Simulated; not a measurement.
# MgO2: As on a Mg site, part 2 of 4

What does As on a Mg site do to the electrons of MgO2? The defect is relaxed in a supercell and its densities are compared with the perfect crystal's.

DFT PBE, scalar-relativistic, plane waves, PAW. The steps go on from the part before.

## 4. The neutral defect

input.yaml

```yaml
crystal:
  lattice:
    - [-4.828612, 4.828612, 4.828612]
    - [4.828612, -4.828612, 4.828612]
    - [4.828612, 4.828612, -4.828612]
  atoms:
    - { symbol: As, position: [0.4936251296, 0.2482460641, 0.2325165859], spin: 0.2 }
    - { symbol: Mg, position: [0.0051706, 0.7562091543, 0.2523727957] }
    - { symbol: Mg, position: [-0.0003458298, 0.2494557079, 0.7539065191] }
    - { symbol: Mg, position: [0.4976237305, 0.7458720621, 0.74707519] }
    - { symbol: Mg, position: [0.7533629372, 0.2516831585, -0.005237669] }
    - { symbol: Mg, position: [0.248161664, 0.742964232, -0.0035310067] }
    - { symbol: Mg, position: [0.2482093582, 0.2495566069, 0.5011383372] }
    - { symbol: Mg, position: [0.751395545, 0.753370273, 0.5018492817] }
    - { symbol: Mg, position: [0.7534013788, -0.0016510496, 0.2545142887] }
    - { symbol: Mg, position: [0.2416402742, 0.4996620792, 0.2449003734] }
    - { symbol: Mg, position: [0.2528184697, 0.0009090695, 0.7505612606] }
    - { symbol: Mg, position: [0.7516101802, 0.5033086497, 0.7529035085] }
    - { symbol: Mg, position: [-0.0084152438, 0.002349624, -0.0039434118] }
    - { symbol: Mg, position: [0.5025926221, 0.4990810547, -0.0002754982] }
    - { symbol: Mg, position: [0.5010711747, -0.0028347018, 0.4994406867] }
    - { symbol: Mg, position: [0.0029103388, 0.499862478, 0.5040220053] }
    - { symbol: O, position: [-0.001461575, 0.1614754796, 0.2531239741] }
    - { symbol: O, position: [0.4997760879, 0.6601167686, 0.249343291] }
    - { symbol: O, position: [0.500898352, 0.1591362943, 0.7449906961] }
    - { symbol: O, position: [-0.0003614126, 0.6607983615, 0.7486772712] }
    - { symbol: O, position: [0.1243877779, 0.2507729328, 0.0016935729], spin: 0.56 }
    - { symbol: O, position: [0.659363761, 0.7493555698, 9.9778e-06] }
    - { symbol: O, position: [0.6802731853, 0.2506042081, 0.5282183666], spin: 0.2 }
    - { symbol: O, position: [0.1605748705, 0.750320602, 0.5009728594] }
    - { symbol: O, position: [0.2330357509, -0.0140283902, 0.1497314057], spin: 0.2 }
    - { symbol: O, position: [0.7608143245, 0.5077162978, 0.16063022] }
    - { symbol: O, position: [0.7471127281, -0.0045382582, 0.6588804001] }
    - { symbol: O, position: [0.2517419917, 0.4994641581, 0.6628491287] }
    - { symbol: O, position: [0.5925928737, 0.0785193239, 0.0810395927], spin: 0.2 }
    - { symbol: O, position: [0.090706677, 0.5958868494, 0.0923925088] }
    - { symbol: O, position: [0.0920174041, 0.0896962355, 0.5923306996] }
    - { symbol: O, position: [0.5896963348, 0.5890416551, 0.5876612594] }
    - { symbol: O, position: [0.402915793, 0.420267299, 0.4146635363], spin: 0.2 }
    - { symbol: O, position: [0.9142238548, 0.9111067502, 0.4138647427] }
    - { symbol: O, position: [0.9124139263, 0.4197944961, 0.9133365863] }
    - { symbol: O, position: [0.4091822541, 0.9050640023, 0.9078064625] }
    - { symbol: O, position: [0.2529797034, 0.0031863971, 0.3381073304] }
    - { symbol: O, position: [0.755927109, 0.5058688566, 0.3350335612], spin: 0.2 }
    - { symbol: O, position: [0.7392745315, -0.005448838, 0.8335879303] }
    - { symbol: O, position: [0.2519014578, 0.4970356069, 0.8403440709] }
    - { symbol: O, position: [0.380961657, 0.2505269708, 0.0103041338], spin: 0.23 }
    - { symbol: O, position: [0.8390153155, 0.7530457629, 0.0005945913] }
    - { symbol: O, position: [0.8473265721, 0.2496132073, 0.5044641692] }
    - { symbol: O, position: [0.3376225735, 0.7488453039, 0.4988417406] }
    - { symbol: O, position: [-0.0076419118, 0.3374526173, 0.2529637722] }
    - { symbol: O, position: [0.5003453644, 0.8387716691, 0.2487054861] }
    - { symbol: O, position: [0.4993007647, 0.3376672984, 0.7472581147] }
    - { symbol: O, position: [0.0013270235, 0.8403532323, 0.750418117] }
magnetization:
  spin_polarized: true
basis:
  ecutwfc: 420
  fft_grid_basis: typed
kpoints:
  mp_grid: { grid: [2, 2, 2] }
hamiltonian:
  xc: pbe
  pseudopotentials: { kind: paw }
scf:
  occupations: { method: gaussian, width: 0.05 }
output:
  forces: true
  stress: false
  eigenvalues: true
  bader: true
  write_density: true
  volumetric_format: npy
  populations: true
```

Started as:

```
$ dft run input.yaml --threads 4 --pin off --max-ram 10240MiB --backend cpu --events-out ev --progress --plain --runs-dir out
```

The program printed:

```text
Warning: RAYON_NUM_THREADS=4 ignored (pool sized by the plan → 4); use --threads N
[... 10 set-up lines as earlier in the session ...]
Crystal: 48 atoms, lattice volume = 450.326 Å³
Basis set: ecut = 420 eV, 8781 PW (Γ), exchange–correlation on 120×120×120 points (8 copies of the dense FFT grid, shifted against one another)
Bands: 228, of which v1, the nominal top of the filled ones, is band 179 counted from 1 (178 counted from 0)
[... 2 set-up lines as earlier in the session ...]
Magnetic group: BNS 1.1 (UNI 1), of the structure as read, at distance tolerance 7.7e-5 Å
k-points: 8
[... 7 set-up lines as earlier in the session ...]
Initial density: superposition of atomic densities (chi_scale 0.1, normalization cell, long waves kept (reshape's long-wave potential 0.08 eV rms))
Starting moments: Σ|m| = 1.99 μB on 8 of 48 sites
[... 2 set-up lines as earlier in the session ...]
SCF iter   1: F=—  HF=-51886.975404 eV  |F-HF|=—  |Δ(HF+E_count)|=         —  Δρ=7.41e-2 (↑7.13e-2 ↓7.41e-2)  dr2=5.82e1  dr2_m=3.71e-1  M=0.936 μB ∫|m|=1.140 μB  β_m=0.30  ethr=3.10e-3  ⟨swp⟩=6.0  Hψ=13399  notcnv=0  defer=78
preconditioner: auto → Resta (q_TF=auto, 2.625 Å⁻¹)  ε∞=3.8  [insulator: Δε(μ)=0.057 eV  Ē_g=15.622 eV  σ=0.050 eV  W_gap=0.58  n_scr=140 (ndim 8)  ℏωp=26.4 eV  f_vac=0.000  D(μ)=2.83/eV (n_scr^D=12)  ε∞_Penn≈3.8]
spin=Collinear: Resta preconditioning applied to the charge; magnetization (m = ρ↑ − ρ↓) channel mixes plain (no charge-response kernel on spin).
SCF iter   2: F=—  HF=-51875.235114 eV  |F-HF|=—  |Δ(HF+E_count)|=    1.17e1  Δρ=5.26e-2 (↑4.95e-2 ↓5.26e-2)  dr2=2.28e1  dr2_m=4.18e-1  M=1.000 μB ∫|m|=1.211 μB  β_m=0.30  ethr=3.10e-3  ⟨swp⟩=2.0  Hψ=5870  notcnv=0  defer=690
SCF iter   3: F=—  HF=-51869.153984 eV  |F-HF|=—  |Δ(HF+E_count)|=    6.08e0  Δρ=2.68e-2 (↑2.59e-2 ↓2.68e-2)  dr2=8.41e0  dr2_m=7.82e-2  M=0.999 μB ∫|m|=1.137 μB  β_m=0.30  ethr=3.10e-3  ⟨swp⟩=3.0  Hψ=6926  notcnv=0  defer=690
SCF iter   4: F=—  HF=-51867.445038 eV  |F-HF|=—  |Δ(HF+E_count)|=    1.71e0  Δρ=1.64e-2 (↑8.44e-3 ↓1.64e-2)  dr2=1.37e0  dr2_m=3.09e-1  M=1.000 μB ∫|m|=1.183 μB  β_m=0.30  ethr=2.35e-3  ⟨swp⟩=5.1  Hψ=6846  notcnv=0  defer=699
SCF iter   5: F=—  HF=-51867.291800 eV  |F-HF|=—  |Δ(HF+E_count)|=   1.53e-1  Δρ=9.32e-3 (↑5.90e-3 ↓9.32e-3)  dr2=3.42e-1  dr2_m=1.53e-1  M=1.000 μB ∫|m|=1.158 μB  β_m=0.30  ethr=3.84e-4  ⟨swp⟩=2.4  Hψ=4897  notcnv=0  defer=702
SCF iter   6: F=—  HF=-51867.299119 eV  |F-HF|=—  |Δ(HF+E_count)|=   7.32e-3  Δρ=5.11e-3 (↑5.11e-3 ↓4.68e-3)  dr2=6.65e-2  dr2_m=7.32e-2  M=1.000 μB ∫|m|=1.139 μB  β_m=0.30  ethr=9.59e-5  ⟨swp⟩=2.8  Hψ=5029  notcnv=0  defer=702
SCF iter   7: F=—  HF=-51867.325199 eV  |F-HF|=—  |Δ(HF+E_count)|=   2.61e-2  Δρ=3.64e-3 (↑3.64e-3 ↓3.40e-3)  dr2=1.03e-2  dr2_m=4.63e-2  M=1.000 μB ∫|m|=1.132 μB  β_m=0.30  ethr=1.86e-5  ⟨swp⟩=2.0  Hψ=4922  notcnv=0  defer=702
Mixer restart at iter 7: flushing history
spin-set hold released at iteration 7 (site moments contracting): the magnetisation degrees of freedom join the quasi-Newton model from the next iteration; the mixer history was flushed
SCF iter   8: F=—  HF=-51867.338269 eV  |F-HF|=—  |Δ(HF+E_count)|=   1.31e-2  Δρ=2.76e-3 (↑2.66e-3 ↓2.76e-3)  dr2=6.49e-3  dr2_m=2.80e-2  M=1.000 μB ∫|m|=1.127 μB  β_m=0.65  ethr=2.88e-6  ⟨swp⟩=2.0  Hψ=4530  notcnv=0  defer=702
SCF iter   9: F=—  HF=-51867.358709 eV  |F-HF|=—  |Δ(HF+E_count)|=   2.04e-2  Δρ=7.19e-4 (↑7.19e-4 ↓5.35e-4)  dr2=5.06e-3  dr2_m=2.29e-4  M=1.000 μB ∫|m|=1.108 μB  β_m=0.58  ethr=1.82e-6  ⟨swp⟩=2.5  Hψ=6058  notcnv=0  defer=702
SCF iter  10: F=—  HF=-51867.357866 eV  |F-HF|=—  |Δ(HF+E_count)|=   8.42e-4  Δρ=1.87e-4 (↑1.76e-4 ↓1.87e-4)  dr2=2.88e-4  dr2_m=5.43e-5  M=1.000 μB ∫|m|=1.107 μB  β_m=0.66  ethr=1.42e-6  ⟨swp⟩=2.0  Hψ=5566  notcnv=0  defer=699
SCF iter  11: F=—  HF=-51867.357905 eV  |F-HF|=—  |Δ(HF+E_count)|=   3.85e-5  Δρ=1.00e-4 (↑9.16e-5 ↓1.00e-4)  dr2=1.55e-4  dr2_m=1.19e-5  M=1.000 μB ∫|m|=1.106 μB  β_m=0.63  ethr=8.08e-8  ⟨swp⟩=2.0  Hψ=4691  notcnv=0  defer=699
SCF iter  12: F=—  HF=-51867.357901 eV  |F-HF|=—  |Δ(HF+E_count)|=   4.15e-6  Δρ=5.18e-5 (↑3.07e-5 ↓5.18e-5)  dr2=1.49e-5  dr2_m=3.50e-6  M=1.000 μB ∫|m|=1.105 μB  β_m=0.71  ethr=4.34e-8  ⟨swp⟩=2.0  Hψ=4542  notcnv=0  defer=699
SCF iter  13: F=—  HF=-51867.358608 eV  |F-HF|=—  |Δ(HF+E_count)|=   7.07e-4  Δρ=2.08e-5 (↑1.16e-5 ↓2.08e-5)  dr2=2.32e-6  dr2_m=4.09e-7  M=1.000 μB ∫|m|=1.105 μB  β_m=0.73  ethr=4.18e-9  ⟨swp⟩=2.0  Hψ=4715  notcnv=0  defer=699
SCF iter  14: F=—  HF=-51867.358608 eV  |F-HF|=—  |Δ(HF+E_count)|=   4.24e-7  Δρ=1.14e-5 (↑6.95e-6 ↓1.14e-5)  dr2=1.02e-6  dr2_m=1.41e-7  M=1.000 μB ∫|m|=1.105 μB  β_m=0.69  ethr=6.50e-10  ⟨swp⟩=2.0  Hψ=4787  notcnv=0  defer=699
SCF iter  15: F=—  HF=-51867.358608 eV  |F-HF|=—  |Δ(HF+E_count)|=   8.92e-8  Δρ=2.27e-6 (↑1.82e-6 ↓2.27e-6)  dr2=4.42e-8  dr2_m=5.38e-9  M=1.000 μB ∫|m|=1.105 μB  β_m=0.68  ethr=2.80e-11  ⟨swp⟩=11.7  Hψ=20469  notcnv=0
SCF iter  16: F=-51867.358608 eV  HF=-51867.358608 eV  |F-HF|=1.46e-9  |Δ(HF+E_count)|=   1.82e-9  Δρ=8.94e-7 (↑7.03e-7 ↓8.94e-7)  dr2=3.84e-9  dr2_m=1.04e-9  M=1.000 μB ∫|m|=1.105 μB  ethr=1.24e-11  ⟨swp⟩=3.0  Hψ=8232  notcnv=0
SCF 1 converged in 16 iterations: F = -51867.358608 eV  dr2 = 3.84e-9
SCF converged after 16 iterations
Magnetization: 1.0000 μB (179.0000 up, 178.0000 down)
Absolute magnetization: 1.1059 μB (∫|ρ↑−ρ↓|, with the PAW one-centre terms)
Spin contamination: 0.0033 ħ² per cell (⟨S²⟩ above its minimum at these occupations)
Per-site moments (μB) at R_I (Å): [(0.0015019408436194458, 0.7390824261658034), (0.00012339007020359104, 0.8397617059707895), (-0.0005857530822252593, 0.816589846066361), (0.00026056675348500166, 0.840663346485888), (-0.0003505992925528884, 0.8459152309890039), (-1.4840238313850941e-5, 0.8426594381087412), (-2.0741740554411624e-5, 0.8500032810325137), (-1.657372670868636e-5, 0.8385538736723904), (8.560295241211663e-5, 0.8478947104401635), (-0.0006742867985675568, 0.8165624533806499), (-0.00029707447016599173, 0.8412229311698448), (0.00032941589214275236, 0.8370946445780427), (-0.0006802370936261485, 0.8160728678366987), (-0.00032676863469698454, 0.8389829313011259), (8.176201758804816e-5, 0.8350952419869506), (0.00029408740738822104, 0.8410052858347827), (-0.0008108264815911766, 0.614715947599952), (-0.0003650340266686631, 0.6164302776851543), (0.005043842825206358, 0.6152416686824442), (-2.651009547427521e-5, 0.6155286154434585), (0.5638092640323251, 0.8160728678366987), (0.0003974879464499107, 0.6149660792770623), (0.004199006802977799, 0.6094938003336855), (0.00023077557816412615, 0.6149754156972362), (0.003081997883969221, 0.6101957973253637), (0.00554252632451475, 0.609577808111946), (-0.00085282997669105, 0.6132605533714651), (-0.0002998863656303992, 0.6150039956579073), (0.0068220087435193035, 0.6104757859023715), (-0.0006527714799936194, 0.6135011902280707), (-0.00027900390283303706, 0.6150637883184988), (-3.179017109473317e-5, 0.6101290874610862), (0.003898084197659086, 0.6101290874610862), (-8.418271036732753e-5, 0.6150637883184988), (0.017205327101441886, 0.6135011902280707), (-0.00038975713644595964, 0.6104757859023715), (1.4036931143766098e-5, 0.6101957973253637), (-0.0014809464419713668, 0.609577808111946), (0.0135607190925473, 0.6132605533714651), (-2.8116202360045885e-5, 0.6150039956579073), (0.23316854428126918, 0.7390824261658034), (0.0005128817587654495, 0.6149660792770623), (0.0014117191125346392, 0.6094938003336855), (0.0004943384455605783, 0.6149754156972362), (0.015248195248005057, 0.614715947599952), (-0.00015661428808302346, 0.6164302776851543), (-5.291948138563479e-5, 0.6152416686824442), (-0.00019351468587729362, 0.6155286154434585)]
Free energy (F): -51867.358608 eV
Harris-Foulkes:  -51867.358608 eV  (|F-HF|=1.46e-9)
Internal energy: -51867.358608 eV  (E = F + TS)
E sigma→0 (E₀):  -51867.358608 eV
Fermi energy:    8.680088 eV
--- Per-component energies (eV) ---
  E_band       = -5103.493756
  E_kinetic    = 6883.328596
  E_local      = -32090.917871  (includes V_loc(G=0)·N_el)
  E_nonlocal   = 2302.300652
  E_hartree    = 11387.708889
  E_xc         = -2892.492932
  E_vxc        = -3675.956565  (∫ρ·V_xc dr)
  E_paw        = -11260.995704  (= ΣΔE_a)
  E_vpaw       = -1297.743490  (= ΣTr[D̂ρ^β])
  E_aug_tail   = 0.078720  (compensation charges beyond the density's cutoff)
  E_ewald      = -26196.368958
  E_smearing   = -0.000000  (= −TS)
  E_closure    = -0.000000  (closes the sum)
  Σ components = -51867.358608   (vs F -51867.358608, Δ=0.00e0)
--- Forces (eV/Å), atoms counted from 1 ---
  atom   1  As    -0.02769009    -0.03679790     0.01130840
  atom   2  Mg     0.00798510    -0.00176768    -0.00455301
  atom   3  Mg    -0.00649809     0.01884455    -0.00179505
  atom   4  Mg     0.00991668     0.00202013    -0.00277380
  atom   5  Mg     0.00628458    -0.00532173    -0.00562974
  atom   6  Mg    -0.01031577     0.00217171     0.00676895
  atom   7  Mg     0.01028167     0.00648943    -0.01780121
  atom   8  Mg    -0.00536440    -0.00895231     0.00291365
  atom   9  Mg    -0.01536764    -0.00643095    -0.00755372
  atom  10  Mg    -0.02004496    -0.00933895     0.00952990
  atom  11  Mg     0.03875274     0.00252237    -0.00323272
  atom  12  Mg     0.01313741    -0.00242724     0.00754696
  atom  13  Mg     0.00132856    -0.00229225     0.02237943
  atom  14  Mg     0.00364055    -0.00431516    -0.03375301
  atom  15  Mg    -0.01336841    -0.00209677    -0.01637326
  atom  16  Mg     0.00246207     0.00130960     0.01450679
  atom  17  O      0.00685788     0.00208122    -0.00082241
  atom  18  O      0.00622642    -0.00185904    -0.00470172
  atom  19  O     -0.01290688    -0.01538920     0.01713501
  atom  20  O     -0.00481530    -0.00427061    -0.00849454
  atom  21  O      0.00378577     0.01671649     0.00539330
  atom  22  O      0.00553989     0.00314796     0.00447831
  atom  23  O      0.01649119     0.02051362    -0.02124187
  atom  24  O     -0.00806223    -0.00306058    -0.00325308
  atom  25  O     -0.00597639    -0.00155029     0.03772863
  atom  26  O     -0.00561295     0.00392657     0.02660493
  atom  27  O     -0.00518803     0.00449849    -0.00912663
  atom  28  O     -0.00519108    -0.00800582     0.00036528
  atom  29  O      0.00875773     0.01176340    -0.01394047
  atom  30  O      0.00896696    -0.00038667    -0.00084102
  atom  31  O      0.00319779     0.00277236     0.00834175
  atom  32  O      0.00499577     0.00176274    -0.00423841
  atom  33  O     -0.00549703     0.00607942     0.01272564
  atom  34  O     -0.00191462    -0.00446934    -0.00413450
  atom  35  O     -0.00163426    -0.00589334     0.01305188
  atom  36  O     -0.02150030     0.00149605    -0.00777142
  atom  37  O      0.00914500     0.01167266    -0.01196543
  atom  38  O      0.00529669    -0.00183367     0.01039392
  atom  39  O     -0.00669655    -0.00971198    -0.00079971
  atom  40  O      0.00158902     0.00584092    -0.00344183
  atom  41  O      0.01412831    -0.00270700    -0.02751507
  atom  42  O     -0.00425546     0.00627080     0.00000786
  atom  43  O     -0.00472371    -0.01435210     0.00490330
  atom  44  O      0.00400025     0.00114239     0.00376975
  atom  45  O      0.00521320     0.01314391    -0.00281242
  atom  46  O      0.00147593     0.00446202    -0.00290578
  atom  47  O     -0.01293464    -0.00073730     0.00617554
  atom  48  O      0.00609519     0.00327167    -0.00457100
  max |Σ_I F_I| component: 4.74e-5 eV/Å
--- Band table (eV; the first three rows and the last of 16) ---
[... 4 lines left out ...]
--- Löwdin populations: 48 sites ---
  site symbol       q [e]    m [muB]
     0     As     13.8496     0.0007
     1     Mg      8.4084     0.0000
     2     Mg      8.4109    -0.0025
     3     Mg      8.4082     0.0001
     4     Mg      8.4105    -0.0004
     5     Mg      8.4102    -0.0001
     6     Mg      8.4100    -0.0001
     7     Mg      8.4115    -0.0001
     8     Mg      8.4102    -0.0001
     9     Mg      8.4133    -0.0023
    10     Mg      8.4130    -0.0010
    11     Mg      8.4114     0.0001
    12     Mg      8.4129    -0.0024
    13     Mg      8.4127    -0.0011
    14     Mg      8.4109    -0.0000
    15     Mg      8.4110     0.0002
    16      O      6.7315    -0.0007
    17      O      6.7260    -0.0003
    18      O      6.7269     0.0060
    19      O      6.7350    -0.0001
    20      O      6.9804     0.6604
    21      O      6.7325     0.0005
    22      O      6.6545     0.0057
    23      O      6.7311     0.0003
    24      O      6.5745     0.0042
    25      O      6.7108     0.0064
    26      O      6.7324    -0.0008
    27      O      6.7351    -0.0004
    28      O      6.5605     0.0083
    29      O      6.7410    -0.0005
    30      O      6.7274    -0.0002
    31      O      6.7200     0.0000
    32      O      6.5856     0.0053
    33      O      6.7352    -0.0001
    34      O      6.7193     0.0201
    35      O      6.7165    -0.0004
    36      O      6.7158     0.0000
    37      O      6.5661    -0.0018
    38      O      6.7261     0.0156
    39      O      6.7290    -0.0000
    40      O      6.8472     0.2681
    41      O      6.7303     0.0006
    42      O      6.7347     0.0020
    43      O      6.7319     0.0006
    44      O      6.7208     0.0177
    45      O      6.7337    -0.0002
    46      O      6.7329     0.0000
    47      O      6.7261    -0.0002
  spilling = 0.005643 (of n_electrons = 357.000000)
--- Bader charges: 48 sites ---
  site symbol  charge [e]  shift [e]    m [muB]
     0     As      1.7021     0.0039     0.0035
     1     Mg      1.7302     0.0055     0.0002
     2     Mg      1.7300     0.0053    -0.0008
     3     Mg      1.7305     0.0054     0.0003
     4     Mg      1.7322     0.0051    -0.0006
     5     Mg      1.7304     0.0053     0.0000
     6     Mg      1.7304     0.0053     0.0000
     7     Mg      1.7295     0.0052     0.0000
     8     Mg      1.7302     0.0054     0.0001
     9     Mg      1.7286     0.0056    -0.0009
    10     Mg      1.7321     0.0051    -0.0004
    11     Mg      1.7293     0.0054     0.0004
    12     Mg      1.7287     0.0054    -0.0008
    13     Mg      1.7318     0.0051    -0.0005
    14     Mg      1.7294     0.0055     0.0001
    15     Mg      1.7302     0.0053     0.0004
    16      O     -0.8641     0.0026    -0.0008
    17      O     -0.8611     0.0022    -0.0011
    18      O     -0.8579     0.0026     0.0069
    19      O     -0.8702     0.0028     0.0000
    20      O     -1.1097     0.0041     0.6360
    21      O     -0.8656     0.0026     0.0005
    22      O     -0.7991     0.0019     0.0055
    23      O     -0.8639     0.0025     0.0003
    24      O     -0.7631     0.0018     0.0036
    25      O     -0.8287     0.0018     0.0077
    26      O     -0.8645     0.0027    -0.0008
    27      O     -0.8695     0.0029    -0.0004
    28      O     -0.7631     0.0022     0.0096
    29      O     -0.8746     0.0032    -0.0005
    30      O     -0.8617     0.0025    -0.0009
    31      O     -0.8504     0.0023     0.0001
    32      O     -0.7669     0.0018     0.0045
    33      O     -0.8714     0.0029    -0.0001
    34      O     -0.8497     0.0027     0.0233
    35      O     -0.8386     0.0020    -0.0003
    36      O     -0.8453     0.0021     0.0001
    37      O     -0.7740     0.0022    -0.0016
    38      O     -0.8593     0.0029     0.0186
    39      O     -0.8646     0.0026    -0.0008
    40      O     -1.1743     0.0059     0.2670
    41      O     -0.8631     0.0025     0.0007
    42      O     -0.8677     0.0029     0.0019
    43      O     -0.8653     0.0026     0.0007
    44      O     -0.8530     0.0026     0.0206
    45      O     -0.8696     0.0027    -0.0002
    46      O     -0.8662     0.0027     0.0000
    47      O     -0.8595     0.0023    -0.0010
  estimated error of the sums over rays = 5.5e-4 e
```

It took 4.7 min on 4 threads of Arm Neoverse N1, shared host; peak memory 2.7 GiB.

Spin density, up less down.

Spin density, up less down in a lattice plane of the grid's cell (edges 8.36 and 8.36 Å, at 0.248 of the third edge), which holds As and Mg and O.

Ten even steps from '0' (-0.01 e/Å³) to '9' (1.55 e/Å³):
```
011110000000000000000000
000000000000000000000000
000000000000000000000000
000000000000000000000000
000000000000000000000000
000000000000000000000000
000000000000000000000000
000000000000000000000000
000000000000000000000000
000000000000000000000000
000000000000000000000000
000000000000000000000000
000000000000000000000000
000000000000000000000000
000000000000000000000000
000000000000000000000000
000000000000000000000000
000000000000000000000000
001021001111000000000000
028592004221000000000000
```
Columns run along the first of these edges and rows up along the second, over one cell in 24 and 20 even steps from the bottom left corner. Atoms in the plane (fractional): As at (0.49, 0.23), Mg at (1.00, 0.75), Mg at (0.75, 0.99), Mg at (0.25, 0.50), O at (0.12, 0.00), O at (0.68, 0.53), O at (0.38, 0.01), O at (0.85, 0.50).

**How large is the moment, and where does it sit?**

The supercell carries 1.0 μB. The unpaired spin is localised: about 95 % lies on the atoms within 3.2 Å of the site, which are 25 % of all atoms; mostly on one O atom 3.1 Å from the site (65 %) and one O atom 1.9 Å from the site (25 %).

Density of the defect cell less that of the perfect one in a lattice plane of the grid's cell (edges 8.36 and 8.36 Å, at 0.248 of the third edge), which holds As and Mg and O.

Ten even steps from ' ' (-3.44 e/Å³) to '@' (9.70 e/Å³):
```
::--==::  ....  ..----::::::::::::--++--::::::::
::::::::::::::::::::::::::::::::::::::::::::::::
::::::::::::::::::::::::::::::::::::::::::::::::
==--::::::::::::::::::::::::::::::::::::::::::--
::::::::::::::::::::::::::::::::::::::::::::::--
..::::::::::::::::::::::::::::::::::::::::::::..
::::::::::::::::::::::::::::::::::::::::::::::::
::::::::::::::::::::::::::::::::------::::::::::
::::::::::::--::::::::::::::::::--==--::::----::
::::::::::--::..::::::::::::::..::::::::::--::::
::::::::::::..::::::::::::::..  ..::::::::::::::
::::::::::::::::::::::::::::::::::::::::::::::::
::::::::::::::::::::::::::::::::::::::::::::::::
::::::::::::::::::::::::    ::::::::::::::::::::
::::::::::::::::::::--::..::--::::::::::::::::::
::::::::::::::::::::==%%@@==::::::::::::::::::::
::::::::::::::::::::--==--::::::::::::::::::::::
::::::::::::::::::::----::::::::::::::::::::::::
::::--==....::....--==--::::::::::::  ..::::::::
::--++==    ..    ==++--::::::::::  ..==::::::::
```
Columns run along the first of these edges and rows up along the second, over one cell in 24 and 20 even steps from the bottom left corner. Atoms in the plane (fractional): As at (0.49, 0.23), Mg at (1.00, 0.75), Mg at (0.75, 0.99), Mg at (0.25, 0.50), O at (0.12, 0.00), O at (0.68, 0.53), O at (0.38, 0.01), O at (0.85, 0.50).

(Continued in part 3 of 4.)
